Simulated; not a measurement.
## AlInSb₂: a jump of F

All numbers below come from DFT PBEsol, scalar-relativistic, plane waves, PAW. Settings: 420 eV cutoff, 3×3×3 k-mesh, Gaussian smearing of 0.02 eV, no spin polarisation.

In a supercell of 16 host sites with charge -1, interstitial F hops to an equivalent place, moving 3.99 Å between the relaxed ends. Climbing-image nudged elastic band at fixed cell with images 0 (start) to 6 (end), the path measured over all atoms, converged to 0.05 eV/Å; the order of the saddle wasn't checked, and the small cell leaves errors of about a tenth of an eV.

Spin-orbit coupling is left out, which matters for the bands and energies of heavy elements.

Command:

```bash
dft run input.yaml --threads 4 --pin off --max-ram 10240MiB --backend cpu --events-out ev --progress --plain --runs-dir out
```

Input:

```yaml
crystal:
  lattice:
    - [4.4775490542, -4.4775490542, -6.3307047604]
    - [4.4775490542, 4.4775490542, 6.3307047604]
    - [-4.4775490542, -4.4775490542, 6.3307047604]
  atoms:
    - { symbol: Al, position: [-0.0590649086, 0.4786462673, 0.4173051216] }
    - { symbol: Al, position: [0.5587831009, 0.4788048017, 0.0353183844] }
    - { symbol: Al, position: [0.5050920158, -4.1086e-06, 0.5028383478] }
    - { symbol: Al, position: [-0.0050973093, 4.1086e-06, -0.0073577143] }
    - { symbol: In, position: [0.4907982293, 0.5004093797, 0.5075853773] }
    - { symbol: In, position: [0.0320873532, 0.5099763679, -0.0241501698] }
    - { symbol: In, position: [0.0094238413, 0.0190829111, 0.5076107937] }
    - { symbol: In, position: [0.4681287882, -0.0539976075, -0.0241851806] }
    - { symbol: Sb, position: [0.2499893105, 0.1163323246, 0.3640984448] }
    - { symbol: Sb, position: [0.7500106895, 0.1216631009, 0.8693948969] }
    - { symbol: Sb, position: [0.7500244433, 0.6402488303, 0.3879873168] }
    - { symbol: Sb, position: [0.2499718096, 0.567971587, 0.8157099059] }
    - { symbol: Sb, position: [0.2470650558, 0.6358277117, 0.3629618982] }
    - { symbol: Sb, position: [0.770819241, 0.6358538911, 0.8867251805] }
    - { symbol: Sb, position: [0.7293573421, 0.1181627511, 0.3629277349] }
    - { symbol: Sb, position: [0.2531546736, 0.118168497, 0.8867421088] }
    - { symbol: F, position: [0.7499674078, 0.405773361, 0.1534693292] }
total_charge: -1
basis:
  ecutwfc: 420
  xc_grid: 2
kpoints:
  mp_grid: { grid: [3, 3, 3], shift: [0.0, 0.0, 0.0] }
hamiltonian:
  xc: pbesol
scf:
  occupations: { method: gaussian, width: 0.02 }
output:
  forces: true
neb:
  images: 5
  f_tol: 0.05
  max_iterations: 70
  order_check: false
  final_atoms:
    - { symbol: Al, position: [0.0613411457, 0.5826948784, 0.5236299698] }
    - { symbol: Al, position: [0.4971575436, 0.4971616522, 0.002253668] }
    - { symbol: Al, position: [0.4434864173, -0.0353183844, 0.5234647165] }
    - { symbol: Al, position: [0.007361823, 0.0073577143, 0.002260405] }
    - { symbol: In, position: [0.5114721173, 0.4923892063, 0.5018130476] }
    - { symbol: In, position: [-0.0071759977, 0.4924146227, -0.0167871481] }
    - { symbol: In, position: [-0.0298124269, 0.0241851806, 0.4923139689] }
    - { symbol: In, position: [0.5341265377, 0.0241501698, 0.056237523] }
    - { symbol: Sb, position: [0.2314263882, 0.1132578912, 0.3664125648] }
    - { symbol: Sb, position: [0.7491287106, 0.1132748195, 0.8840940604] }
    - { symbol: Sb, position: [0.7552350162, 0.6370722651, 0.3664296073] }
    - { symbol: Sb, position: [0.2728658135, 0.6370381018, 0.8841031576] }
    - { symbol: Sb, position: [0.2522615135, 0.6120126832, 0.3620371265] }
    - { symbol: Sb, position: [0.7522338798, 0.6359015552, 0.8858908656] }
    - { symbol: Sb, position: [0.7522616811, 0.1842900941, 0.4342619037] }
    - { symbol: Sb, position: [0.252268204, 0.1306051031, 0.8806157926] }
    - { symbol: F, position: [1.2523040318, 0.8465306708, 0.5964980785] }
```

Course of the band:

```csv
iteration,largest band force (eV/Å),climbing image,energies over image 0 (eV)
1,38.150,none,0.000 1.148 5.934 10.517 5.934 1.148 0.000
2,10.550,none,0.000 0.677 2.518 3.435 2.519 0.677 0.000
3,6.328,none,0.000 0.377 1.389 2.110 1.389 0.376 0.000
4,2.911,none,0.000 0.194 0.896 1.262 0.896 0.194 0.000
5,1.162,none,0.000 0.143 0.800 0.951 0.799 0.143 0.000
6,0.620,none,0.000 0.113 0.766 0.887 0.766 0.113 0.000
7,0.302,3,0.000 0.111 0.764 0.864 0.764 0.111 0.000
8,0.236,3,0.000 0.060 0.672 0.871 0.825 0.164 0.000
9,0.170,3,0.000 0.105 0.759 0.857 0.756 0.103 0.000
10,0.098,3,0.000 0.053 0.651 0.863 0.823 0.161 0.000
25,0.694,3,0.000 0.126 0.790 0.858 0.720 0.084 0.000
26,0.412,3,0.000 0.057 0.665 0.882 0.850 0.161 0.000
27,0.073,3,0.000 0.075 0.696 0.860 0.805 0.133 0.000
28,0.085,3,0.000 0.120 0.787 0.858 0.737 0.095 0.000
29,0.059,3,0.000 0.098 0.745 0.854 0.772 0.113 0.000
30,0.131,3,0.000 0.154 0.826 0.867 0.677 0.068 0.000
31,0.073,3,0.000 0.125 0.790 0.857 0.724 0.087 0.000
32,0.085,3,0.000 0.079 0.703 0.858 0.806 0.136 0.000
33,0.052,3,0.000 0.121 0.784 0.854 0.725 0.088 0.000
34,0.048,3,0.000 0.071 0.691 0.858 0.805 0.137 0.000
```

Final band:

| image | path (Å) | E − E(0) (eV) | F x (Å) | F y (Å) | F z (Å) | force on F (eV/Å) |
| --- | --- | --- | --- | --- | --- | --- |
| 0 | 0.00 | 0.000 | 4.488 | -2.228 | -1.207 | 0.01 |
| 1 | 1.00 | 0.071 | 4.734 | -2.456 | -1.295 | 0.31 |
| 2 | 1.99 | 0.691 | 5.433 | -2.523 | -0.738 | 0.57 |
| 3 | 2.99 | 0.858 | 6.148 | -2.692 | -0.092 | 0.05 |
| 4 | 4.05 | 0.805 | 6.407 | -3.381 | 0.607 | 0.36 |
| 5 | 5.11 | 0.137 | 6.490 | -4.142 | 1.234 | 0.44 |
| 6 | 6.17 | 0.000 | 6.727 | -4.488 | 1.207 | 0.01 |

Barrier 0.86 eV. Time: 28 min on 4 threads of AMD EPYC 9R45 96-Core Processor (Zen 5), on a shared host, peak memory 4.8 GiB.